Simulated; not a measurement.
Space group Pm-3m (No. 221). a = 3.095 Å, b = 3.095 Å, c = 3.095 Å, α = 90.00°, β = 90.00°, γ = 90.00°
```csv
atom,site,symmetry,x,y,z
Ti,1b,m-3m,0.5000,0.5000,0.5000
Os,1a,m-3m,0.0000,0.0000,0.0000
```

Equation of state of this TiOs structure (not necessarily the ground state), with shape and atoms relaxed at each volume where symmetry leaves them free. It has no gap at any of these volumes. The calculation used an electronic-structure code, DFT PBE, scalar-relativistic, plane waves, PAW.

Plane waves to 420 eV, a k mesh through Γ of 14×14×14 on the computed 2-atom cell and Gaussian smearing (0.10 eV); no spin polarisation.

```
V (Å³/atom) E − E(largest V) (meV/atom) P (GPa)
     13.042                       109.20    41.26
     13.486                        12.89    28.41
     13.931                       -50.37    17.40
     14.375                       -85.31     8.01
     14.820                       -96.15    -0.01
     15.265                       -86.43    -6.85
     15.709                       -59.15   -12.67
     16.302                         0.00   -19.09
```

**Question.** Fit a third-order Birch–Murnaghan equation to E(V).

**Answer.** V0 = 14.82 Å³/atom, B0 = 246 GPa, B0' = 4.3.

Spin-orbit coupling is left out, which matters for the bands of heavy elements.

Wall time of the runs with 2 atoms in the input, where recorded: PBE single point (7 runs), 2.8 to 4.4 s each on one thread; PBE cell relaxation, 5.6 s on 4 threads. They ran on Arm Neoverse V1. Each time covers all that its run computed. The hosts were shared, so the times are rough. The program was a development build.
